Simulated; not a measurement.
Defect calculation, host ZnS

Computed with an electronic-structure code, DFT PBE, scalar-relativistic, plane waves, PAW. Run with 420 eV cutoff, 2×2×2 k-mesh, shifted by half a step, Gaussian smearing of 0.01 eV, collinear spin in charge 0 alone.

Host crystal, relaxed:

```
Zn S
1.0
     0.00000    2.72115    2.72115
     2.72115    0.00000    2.72115
     2.72115    2.72115    0.00000
Zn S
1 1
Direct
  0.00000 0.00000 0.00000
  0.25000 0.25000 0.25000
```

Supercell of 8 atoms, rows in host cell vectors: -1 1 -1; -1 -1 1; -1 1 1. Atoms relax at the host's cell, keeping the symmetry that the supercell leaves at the site. The cell is small, so energies carry finite-size errors of tenths of an eV. The host's Kohn–Sham gap is 2.02 eV. Atoms are taken from and returned to the elements' standard states. Charged cells are corrected for image charges with the computed static dielectric tensor (mean 9.4) and aligned with the host's potential at far atoms (alignment terms reach 0.58 eV; the program doubts the alignment in some charges, where it is up to 0.58 eV). No band-filling term is added, and the Fermi level counts from the host's valence band top.

The defect is a foreign atom on a S site at (0.250, 0.250, 0.250) of the host cell.

```json
{"charge": "+1", "E_f at the valence band top (eV)": "2.14", "over the neutral state (eV)": "-0.19", "moment (μB)": "0.00", "largest move (Å)": "0.02", "atoms near the site": "4 Zn at 2.38 Å"}
{"charge": "0", "E_f at the valence band top (eV)": "2.33", "over the neutral state (eV)": "0.00", "moment (μB)": "1.00", "largest move (Å)": "0.02", "atoms near the site": "4 Zn at 2.34 Å"}
{"charge": "-1", "E_f at the valence band top (eV)": "2.78", "over the neutral state (eV)": "0.45", "moment (μB)": "0.00", "largest move (Å)": "0.07", "atoms near the site": "4 Zn at 2.29 Å"}
```

Among the charges computed the stable one is +1 at the valence band top, changing to 0 at 0.19 eV, changing to -1 at 0.45 eV. In charge +1, 0 the cell has partly filled bands: a level of the defect may be part filled, the carrier may sit in the host's bands, or levels may cross between the k points, so transitions that involve it are doubtful. Without the alignment that the program doubts, the level (+1/0) would lie at -0.38 eV, outside the gap, so these runs don't decide whether the defect changes charge there.

(1) Which element is it? Judge by the nearest distance in charge 0 and covalent radii.
A. Ba
B. Sb
C. P
D. Fe
E. V

Answers

(1) C. The nearest neighbour is Zn at 2.34 Å, and the summed covalent radii with Zn are 3.37 Å for Ba, 2.54 Å for Fe, 2.29 Å for P, 2.61 Å for Sb, 2.75 Å for V, so P fits best. Bonds can miss such sums by a tenth of an ångström or more.

Run times: 7 of the runs behind this (inputs of 2 to 32 atoms) took 0.56 to 25 s of wall time each (median 2.5 s), on 1 to 10 threads of Intel Xeon Platinum 8259CL (Skylake/Cascade Lake) or Intel Xeon Platinum 8581C (Emerald Rapids), where recorded. Of these: PBE single point, 0.56 s on 4 threads; PBE relaxation (3 runs), 1.8 to 2.5 s each on 4 threads. Launch command of the longest: `dft run input.yaml --threads 10 --pin off --max-ram 40960MiB --backend cpu --events-out ev --progress --plain --runs-dir out`. Each time covers all that its run computed. Some machines were shared with other jobs. The program was a development build.
